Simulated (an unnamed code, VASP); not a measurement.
## Two plane-wave programs on ZrS

The input INCAR:

```
PREC = Accurate
ENCUT = 520
EDIFF = 1E-6
ISMEAR = 0
SIGMA = 0.1
LREAL = False
LASPH = True
NELM = 100
ALGO = Fast
ISIF = 2
LWAVE = False
LCHARG = False
GGA = PE
NBANDS = 16
```

File KPOINTS:

```
regular mesh
0
Gamma
  12 12 12
```

The input POSCAR:

```
ZrS
1.0
    0.0149887500      2.5817925000      2.5453050000
    2.6016637500      0.0008925000      2.5594012500
    2.6119275000      2.6061525000     -0.0093712500
Zr S
1 1
Direct
   -0.0026457143      0.0070419048      0.0129047619
    0.5026457143      0.4929580952      0.4870952381
```

Input for the unnamed code:

```yaml
crystal:
  lattice:
    - [0.01498875, 2.5817925, 2.545305]
    - [2.60166375, 0.0008925, 2.55940125]
    - [2.6119275, 2.6061525, -0.00937125]
  atoms:
    - { symbol: Zr, position: [-0.0026457143, 0.0070419048, 0.0129047619] }
    - { symbol: S, position: [0.5026457143, 0.4929580952, 0.4870952381] }
basis:
  ecutwfc: 420
kpoints:
  mp_grid: { grid: [12, 12, 12] }
hamiltonian:
  xc: pbe
scf:
  occupations: { method: gaussian, width: 0.1 }
output:
  forces: true
  stress: true
  eigenvalues: true
  populations: true
```

Change from the starting cell: all atoms moved at random, cell strained at random.

Alike in both runs: task single point; functional PBE; k mesh 12 × 12 × 12; occupations gaussian, width 0.1 eV; no spin polarisation.

```csv
,VASP,unnamed code
version,VASP 6.6.1,unnamed code
potentials or method,"VASP PAW PBE potentials, release 64 (Zr_sv, S)","scalar-relativistic, plane waves, PAW"
plane-wave cutoff (eV),520,420
valence electrons in the cell,18,18
```

VASP gave:

```
gap on the k mesh at the Fermi level (eV)       : none
pressure (GPa)                                  : 6.2
largest component of the traceless stress (GPa) : 2.33
rms of the force components (eV/Å)              : 0.387
```

Q: Which values does the unnamed code return?

A: gap on the k mesh at the Fermi level (eV): none; pressure (GPa): 6.1; largest component of the traceless stress (GPa): 2.32; rms of the force components (eV/Å): 0.386.

Atom by atom the forces differ by 0.001 eV/Å (rms over components). A gap of «none» marks a metal or a gap that the smearing closes. The functional is the same, so the differences come from potentials, cutoffs and numerics.
